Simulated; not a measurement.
A plane-wave DFT run (scalar-relativistic PAW potentials unless the input names others): input and command.

```yaml
crystal:
  lattice:
    - [-1.4181422459, -2.4562944223, 9.322149455]
    - [1.4181422459, -2.4562944223, 0.0]
    - [9.1369354249, 5.2752121271, 0.1910953157]
  atoms:
    - { symbol: Al, position: [-0.0009898616, 0.5004949308, 0.0482881403] }
    - { symbol: Al, position: [-0.0057396771, 0.0028698386, 0.2799970666] }
    - { symbol: Al, position: [-0.0104894927, 0.5052447463, 0.511705993] }
    - { symbol: Al, position: [-0.0152393082, 0.0076196541, 0.7434149194] }
    - { symbol: Al, position: [0.2319899661, 0.384005017, 0.8785784598] }
    - { symbol: Al, position: [0.2462394127, 0.8768802936, 0.1834516806] }
    - { symbol: Al, position: [0.2414895972, 0.3792552014, 0.415160607] }
    - { symbol: Al, position: [0.2367397816, 0.8816301092, 0.6468695334] }
    - { symbol: Al, position: [0.482385784, 0.758807108, 0.8592693826] }
    - { symbol: Al, position: [0.4966352307, 0.2516823847, 0.1641426034] }
    - { symbol: Al, position: [0.4918854151, 0.7540572924, 0.3958515298] }
    - { symbol: Al, position: [0.4871355996, 0.2564322002, 0.6275604562] }
    - { symbol: Al, position: [0.7470310486, 0.6264844757, 0.1448335263] }
    - { symbol: Al, position: [0.7422812331, 0.1288593835, 0.3765424527] }
    - { symbol: Al, position: [0.7375314175, 0.6312342912, 0.608251379] }
    - { symbol: Al, position: [0.732781602, 0.133609199, 0.8399603054] }
basis:
  ecutwfc: 420
kpoints:
  mp_grid: { grid: [5, 17, 5] }
hamiltonian:
  xc: pbesol
  pseudopotentials: { kind: nc }
scf:
  occupations: { method: gaussian, width: 0.15 }
  max_iter: 75
output:
  forces: true
  eigenvalues: true
  stress: true
magnetization:
  spin_polarized: true
  spin_orbit: true
```

```bash
dft run input.yaml --threads 2 --pin off --max-ram 5120MiB --backend cpu --events-out ev --progress --plain --runs-dir out
```

Question: Will this input run?

Answer: The program refuses it, because of spin-orbit coupling on scalar files and without noncollinear: true (magnetization: not typed → {"spin_polarized": true, "spin_orbit": true}; hamiltonian.pseudopotentials: not typed → {"kind": "nc"}). Without those keys it is accepted.

Abridged log:
```
Error: 2 input errors — fix all and re-run
  1. inconsistent input (magnetization.spin_orbit, magnetization.noncollinear): true requires noncollinear: true — spin–orbit coupling acts on 2-spinor wavefunctions; set both flags
  2. inconsistent input (magnetization.spin_orbit, hamiltonian.pseudopotentials.kind): true requires a fully-relativistic hamiltonian.pseudopotentials.kind (nc_fr or paw_fr), or kind: all_electron without datasets and paw, which then solves Dirac's equation on LAPW. paw_fr resolves this project's PAW files (source: dft) by j as it reads them
```